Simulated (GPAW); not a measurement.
Runs of GPAW 26.7.0 on Al. Symmetry: Fm-3m, No. 225, cubic system. Conventional cell: a = 4.050 Å, b = 4.050 Å, c = 4.050 Å, α = 90.00°, β = 90.00°, γ = 90.00°. Around Al (site symmetry m-3m) lie 12 Al at 2.86 Å. 

```tsv
task	level	potentials or basis	cell	smearing	optimizer	fmax	max steps	convergence	band path	gap on the mesh (eV)	pressure (GPa)	V0 of scaled cells (Å³/atom)	B0 (GPa)
relaxation of cell and atoms	RPBE+D3(BJ)	the program's PAW data sets (release 1.2.1) made for this functional, pw	relaxed	fermi-dirac 0.05 eV	FIRE	0.02 eV/Å	40	density=1e-05 forces=0.0001	-	none	-0.2	-	-
band structure	r2SCAN	GPAW PAW data sets (gpaw-data 1.2.1), pw	as given	fermi-dirac 0.05 eV	-	-	-	-	GXWKGLUWLK,UX	-	-3.3	-	-
phonons	PBE+D3(BJ)	GPAW PAW data sets (gpaw-data 1.2.1), pw	relaxed	fermi-dirac 0.05 eV	-	-	-	density=1e-06 eigenstates=1e-09	GXWKGLUWLK,UX	none	0.0	-	-
single point	PBE	GPAW PAW data sets (gpaw-data 1.2.1), pw	as given	gaussian 0.027 eV	-	-	-	-	-	none	-0.4	-	-
single point	PBE	GPAW PAW data sets (gpaw-data 1.2.1), pw	as given	gaussian 0.014 eV	-	-	-	-	-	none	-0.4	-	-
equation of state	PW91	PAW data sets generated in the run's folder for this functional, pw	as given	fermi-dirac 0.05 eV	-	-	-	-	-	-	-	16.63	76
band structure	rSCAN	GPAW PAW data sets (gpaw-data 1.2.1), pw	as given	fermi-dirac 0.05 eV	-	-	-	-	GXWKGLUWLK,UX	-	-2.8	-	-
equation of state	LDA	JTH PAW 2.0, LDA, pw	as given	fermi-dirac 0.05 eV	-	-	-	-	-	-	-	(b)	(a)
```

Alike in all rows: no spin polarisation; k mesh 11 × 11 × 11; cutoff (eV) 600.

Fill in the values left out.

(a) 85; (b) 15.78.

Caveats: pairwise dispersion overbinds metals, which lowers pressure and volume (some runs); the PAW data sets were made with another functional, which shifts forces and pressure a little (some runs); the real-space grid changes only in steps as the cell moves (some runs); the volume moved by over 15 % at a fixed basis, so the end points are rough (some runs); the volume moved by -18 % from the deposited cell, more than functionals usually miss (some runs); phonon bands are interpolated from a small supercell (some runs); the program truncates these outside data sets (some runs).

A k mesh can miss the band edges.

A gap of «none» marks a metal or a gap under the smearing width.

Not every run made on this cell is shown here.

Wall time of the runs: PBE single point (2 runs), 6.4 to 6.6 s each; PW91 equation of state, 16 s; rSCAN band structure, 27 s; r2SCAN band structure, 28 s; LDA equation of state, 39 s; RPBE+D3(BJ) cell relaxation, 58 s; PBE+D3(BJ) phonon run, 6.3 min. They ran on one thread of various AMD EPYC and Arm Neoverse processors. This isn't a like-for-like benchmark. The hosts were shared with other jobs, which can slow a run.
